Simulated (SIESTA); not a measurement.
InAs:

```xyz
4
Lattice="4.3114 0.0000 0.0000 -2.1557 3.7338 0.0000 0.0000 0.0000 7.0888" Properties=species:S:1:pos:R:3 pbc="T T T"
In    0.0000    2.4892    0.0042
In    2.1557    1.2446    3.5486
As    0.0000    2.4892    2.6577
As    2.1557    1.2446    6.2021
```

Measurements of this composition are mostly on another form, of space group No. 216.

```yaml
Program: SIESTA 5.4.2
Task: relaxation of cell and atoms
Functional: PBE
Potentials_or_basis: PseudoDojo 0.4 standard (PBE files)
Basis: SZ (energy shift 0.002 Ry; radii capped at 9.5 bohr)
Grid_cutoff: 500 Ry
Energy_shift: 0.002 Ry
k_mesh: 7 × 7 × 4
Occupations: fermi-dirac, width 0.05 eV
Spin: no spin polarisation
```

At the start: pressure 5.2 GPa; volume 28.53 Å³/atom.

Q: Where does the relaxation end?

A: Over 11 steps the energy falls by 44.0 meV/atom and the volume is 31.48 Å³/atom (+10.4 %); space group P6_3mc (No. 186, to 0.05 Å).

The path:
| step | energy change (eV) | largest force (eV/Å) | pressure (GPa) | volume (Å³) |
| --- | --- | --- | --- | --- |
| 1 | 0.0000 | 0.0396 | 5.24 | 114.11 |
| 2 | -0.1028 | 0.0362 | 3.16 | 118.10 |
| 3 | -0.1725 | 0.1353 | 0.43 | 124.68 |
| 4 | -0.1378 | 0.2212 | -1.69 | 131.96 |
| 5 | -0.1737 | 0.1467 | 0.05 | 125.83 |
| 6 | 0.0794 | 1.0769 | -0.03 | 128.56 |
| 7 | -0.1758 | 0.0524 | -0.05 | 126.15 |
| 8 | -0.1707 | 0.1869 | -0.24 | 126.80 |
| 9 | -0.1762 | 0.0052 | 0.02 | 125.93 |
| 10 | -0.1760 | 0.0475 | 0.01 | 125.93 |
| 11 | -0.1762 | 0.0105 | 0.02 | 125.93 |

Final structure:
```
In As
1.0
     4.45583   -0.00030    0.00000
    -2.22817    3.85872    0.00000
     0.00000    0.00000    7.32433
In As
2 2
Cartesian
  -0.0002 2.5724 0.0053
  2.2279 1.2860 3.6675
  -0.0002 2.5724 2.7447
  2.2279 1.2860 6.4069
```

Caveat: the basis has no polarisation orbitals; the basis of atomic orbitals isn't converged, which shifts pressures, moduli and gaps.

The PBE cell relaxation behind this (4 atoms in its input) needed 2.3 min of wall time on one thread of Arm Neoverse V1. Launch command: `siesta < InAs.fdf > InAs.out 2>&1`. The host was shared with other jobs, which can slow a run.
